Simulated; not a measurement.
Runs of the program on CaSi2. The structure is trigonal, space group R-3m (No. 166). Conventional cell: a = 3.838 Å, b = 3.838 Å, c = 15.836 Å, α = 90.00°, β = 90.00°, γ = 120.00°. Ca (site symmetry -3m) is surrounded by 8 Si at 3.10 to 3.12 Å. Si (site symmetry 3m) is surrounded by 3 Si at 2.41 Å. The cell is a database's computed one.

| level | pressure (GPa) | relaxed volume (Å³/atom) | largest force (eV/Å) |
| --- | --- | --- | --- |
| PBEsol+D3(BJ) | 0.0 | (a) | - |
| PBEsol+D4 | 0.0 | (b) | 0.01 |
| RPBE+D3(BJ) | 0.0 | 18.42 | 0.01 |
| revPBE+D3(BJ) | 0.0 | 21.35 | - |
| RPBE+D4 | 0.0 | 21.89 | - |

Alike in all rows: task relaxation of cell and atoms; potentials or basis built-in PAW; no spin polarisation; cell relaxed; k mesh 8 × 8 × 8; cutoff (eV) 420; smearing fermi-dirac 0.05 eV.

Q: Estimate the missing entries.

A: (a) 21.13; (b) 21.55.

Caveats: the plane-wave basis is chosen anew once the cell has moved, so the energies of steps on either side of that aren't comparable; the PAW data sets come from PBE, with cores solved anew for the run's functional, which leaves a small shift of forces and pressure; the volume moved by over 15 % (some runs).

Wall times with 3 atoms in the input: PBEsol+D4 cell relaxation, 7.5 s; revPBE+D3(BJ) cell relaxation, 8.4 s; RPBE+D3(BJ) cell relaxation, 8.6 s; PBEsol+D3(BJ) cell relaxation, 9.6 s; RPBE+D4 cell relaxation, 10 s. They ran on 2 threads of Arm Neoverse V1. Each time covers all that its run computed. The hosts were shared, so the times are rough. The program was a development build.
